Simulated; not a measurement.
# Ti6O: a faulty run and its cure

Intended: Ti6O, PBE, plane waves and PAW. The input:

```yaml
crystal:
  lattice:
    - [5.1299998608, 0.0, 0.0]
    - [-2.5649999304, 4.4427102009, 0.0]
    - [0.0, 0.0, 4.74]
  atoms:
    - { symbol: Ti, position: [0.333, 0.0, 0.25] }
    - { symbol: Ti, position: [0.0, 0.333, 0.25] }
    - { symbol: Ti, position: [0.667, 0.667, 0.25] }
    - { symbol: Ti, position: [0.0, 0.667, 0.75] }
    - { symbol: Ti, position: [0.667, 0.0, 0.75] }
    - { symbol: Ti, position: [0.333, 0.333, 0.75] }
    - { symbol: O, position: [0.0, 0.0, 0.0] }
basis:
  ecutwfc: 420
kpoints:
  mp_grid: { grid: [1, 1, 1] }
hamiltonian:
  xc: pbe
scf:
  occupations: { method: gaussian, width: 0.1 }
output:
  forces: true
  stress: true
  eigenvalues: true
```

Command:

```bash
dft run input.yaml --threads 2 --pin off --max-ram 5120MiB --backend cpu --events-out ev --progress --plain --runs-dir out
```

Output, shortened (HF is the Harris–Foulkes energy, dr2 the density residual in eV):

```text
Pseudopotential: Ti, paw, valence charge 12, recommended cutoff 420 eV (normal)
Pseudopotential: O, paw, valence charge 6, recommended cutoff 420 eV (normal)
Crystal: 7 atoms, lattice volume = 108.030 Å³
Basis set: ecut = 420 eV, 2097 PW (Γ), exchange–correlation on 72×72×64 points (8 copies of the dense FFT grid, shifted against one another)
Bands: 47, of which v1, the nominal top of the filled ones, is band 39 counted from 1 (38 counted from 0)
Symmetry: 12 space group operations
Space group: P-31m (ITA 162), of the structure as read, at distance tolerance 4.8e-5 Å
k-points: 1
Initial density: superposition of atomic densities, corrected by the library's trained network
SCF iter   1: HF=-15567.945660 eV  Δρ=1.90e-2  dr2=2.66e-1
SCF iter   2: HF=-15567.899534 eV  Δρ=1.08e-2  dr2=9.24e-2
SCF iter   3: HF=-15567.887786 eV  Δρ=3.78e-3  dr2=1.25e-2
SCF iter   4: HF=-15567.885457 eV  Δρ=9.55e-4  dr2=7.97e-4
SCF iter   5: HF=-15567.885384 eV  Δρ=2.35e-4  dr2=4.43e-5
SCF iter   6: HF=-15567.885605 eV  Δρ=5.76e-5  dr2=2.37e-6
SCF iter   7: HF=-15567.885605 eV  Δρ=1.72e-5  dr2=2.14e-7
SCF iter   8: F=-15567.885605 eV  HF=-15567.885605 eV  Δρ=3.66e-6  dr2=1.01e-8
SCF 1 converged in 8 iterations: F = -15567.885605 eV  dr2 = 1.01e-8
SCF converged after 8 iterations
Free energy (F): -15567.885605 eV
E sigma→0 (E₀):  -15567.827256 eV
Entropy (-TS):   -0.116699 eV (-16.671 meV/atom)
Fermi energy:    13.788868 eV
--- Forces (eV/Å), atoms counted from 1 ---
  atom   1  Ti     0.08017935    -0.00000000     0.88770490
  atom   2  Ti    -0.04008968     0.06943736     0.88770490
  atom   3  Ti    -0.04008968    -0.06943736     0.88770490
  atom   4  Ti     0.04008968    -0.06943736    -0.88770490
  atom   5  Ti    -0.08017935     0.00000000    -0.88770490
  atom   6  Ti     0.04008968     0.06943736    -0.88770490
  atom   7  O      0.00000000     0.00000000     0.00000000
--- Stress (GPa, compression-positive) ---
       10.958092      -0.000000      -0.000000
       -0.000000      10.958092       0.000000
       -0.000000       0.000000     -16.701262
  P = ⅓ Tr σ = 1.7383 GPa (17.383 kbar)
```

Question: The run converged, but its numbers aren't those of the intended crystal and state. Why?

Answer: The fault is one k-point for a metal. One point can't sample a Fermi surface. The cure is a converged mesh.

The change to the input:

```diff
 kpoints:
-  mp_grid: { grid: [1, 1, 1] }
+  mp_grid: { grid: [12, 12, 8] }
```

The mended run converges, with a largest force of 0.486 eV/Å, no gap. The faulty run's energy lay 103 meV per atom higher.

Time of the mended run: 50 s on 2 threads of Intel(R) Xeon(R) Processor @ 2.50GHz (Skylake/Cascade Lake) (shared host), peak memory 0.73 GiB.